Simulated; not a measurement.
## Two inputs for K2PtBr6

Cell: an entry of the Crystallography Open Database (COD) whose atoms were relaxed with PBE, the cell held.

```cif
data_K2PtBr6
_symmetry_space_group_name_H-M 'Fm-3m'
_symmetry_Int_Tables_number 225
_cell_length_a 10.3500
_cell_length_b 10.3500
_cell_length_c 10.3500
_cell_angle_alpha 90.000
_cell_angle_beta 90.000
_cell_angle_gamma 90.000
loop_
_atom_site_label
_atom_site_type_symbol
_atom_site_symmetry_multiplicity
_atom_site_Wyckoff_symbol
_atom_site_fract_x
_atom_site_fract_y
_atom_site_fract_z
K K 8 c 0.2500 0.2500 0.2500
Pt Pt 4 a 0.0000 0.0000 0.0000
Br Br 24 e 0.2409 0.5000 0.5000
```

One atom of each set is listed; the run and its k-mesh use a cell of 9 atoms with edges of 7.32, 7.32, 7.32 Å.

Reference run. Method: Kohn–Sham DFT, PBE, plane waves and PAW, scalar-relativistic, 420 eV cutoff, Γ-centred 5×5×5 k-points, Fermi–Dirac smearing 0.02 eV.

Problem. The input is changed as follows: `hamiltonian.xc`: pbe → rpbe. What happens to V_zz (10²¹ V/m²) and η?

Solution. 

```
site  V_zz reference  η reference  V_zz changed  η changed
  Br            56.3         0.00          56.8       0.00
```

The largest change of V_zz is on Br, from 56.3 to 56.8. In per cent, |V_zz| changes by +1 on Br (all sites that start above 0.5). Sites without a gradient aren't listed.

On the reference run: Without spin–orbit coupling the gradients at and beside Pt can be off by some per cent, at some sites by more.

Run times: of two timed runs behind this (inputs of 9 atoms), the shorter took 5.6 s of wall time and the longer 13 s, on one thread of AMD EPYC 9R45 (Zen 5). Launch command: `dft run input.yaml --threads 1 --pin off --max-ram 2560MiB --backend cpu --events-out ev --progress --plain --runs-dir out`. The hosts were shared, so the times are rough. The program was a development build.
